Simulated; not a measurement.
Write the native input for the program that does the following.

```
Task                : projected density of states
Functional          : PBEsol
Potentials or basis : all-electron LAPW, point nuclei
Cutoff              : 228 eV (chosen from the basis error)
Basis error allowed : 0.001 eV/atom
k mesh              : 8 × 8 × 5
Occupations         : fermi-dirac, width 0.1 eV
Spin                : collinear spin, ferromagnetic start
Starting moments    : [0.5, 0.0, 0.0] μB
```

HfS2:

```
Hf S
1.0
     3.81324    0.00000    0.00000
    -1.90662    3.30236    0.00000
     0.00000    0.00000    6.34435
Hf S
1 2
Direct
  0.00000 0.00000 0.00000
  0.33333 0.66667 0.23605
  0.66667 0.33333 0.76395
```

The cell is a database's computed one.

The cell isn't the ideal one: volume scaled by 1.15.

These files were run (other wordings do the same):

input.yaml

```yaml
crystal:
  lattice:
    - [3.8132381384, 0.0, 0.0]
    - [-1.9066190692, 3.3023610985, 0.0]
    - [0.0, 0.0, 6.3443495384]
  atoms:
    - { symbol: Hf, position: [0.0, 0.0, 0.0], spin: 0.5 }
    - { symbol: S, position: [0.3333333333, 0.6666666667, 0.23604795] }
    - { symbol: S, position: [0.6666666667, 0.3333333333, 0.76395205] }
kpoints:
  mp_grid: { grid: [8, 8, 5] }
  band_path:
    path:
      - [0.0, 0.0, 0.0]
      - [0.5, 0.0, 0.0]
      - [0.3333333333, 0.3333333333, 0.0]
      - [0.0, 0.0, 0.0]
      - [0.0, 0.0, 0.5]
      - [0.5, 0.0, 0.5]
      - [0.3333333333, 0.3333333333, 0.5]
      - [0.0, 0.0, 0.5]
    npoints: 8
scf:
  occupations: { method: fermi_dirac, width: 0.1 }
hamiltonian:
  xc: pbesol
  pseudopotentials:
    kind: all_electron
    lapw: { basis_error: 0.001 }
    nuclear_model: point
magnetization:
  spin_polarized: true
output:
  forces: true
  stress: true
  eigenvalues: true
  fatbands: true
  dos: { projected: true, de: 0.1, e_range: [-14, 10] }
  populations: true
```

Potentials or basis: all-electron LAPW, point nuclei.

Command:

```bash
$ dft run input.yaml --threads 2 --pin off --max-ram 5120MiB --backend cpu --events-out ev --progress --plain --runs-dir out
```

Results of the run:

```
Pressure                : -11.0 GPa
Largest force           : 1.412 eV/Å
Band gap on the k mesh  : 1.22 eV, indirect (least direct gap 1.86 eV)
Band gap along the path : 1.22 eV, indirect (least direct gap 1.86 eV)
Net moment              : 0.00 μB per cell
Absolute moment         : 0.00 μB per cell
Loewdin charges         : Hf +0.91; S -0.38 e
```

Caveat: spin-orbit coupling is left out, which moves the levels of the heavy elements; this functional lacks dispersion, which binds the layers, so the pressure and a relaxed spacing across them are unreliable; the starting moments weren't kept.

Run time: 36 s on 2 threads of Intel(R) Xeon(R) Platinum 8375C CPU @ 2.90GHz (Ice Lake), with other jobs on the host, peak memory 0.6 GiB.
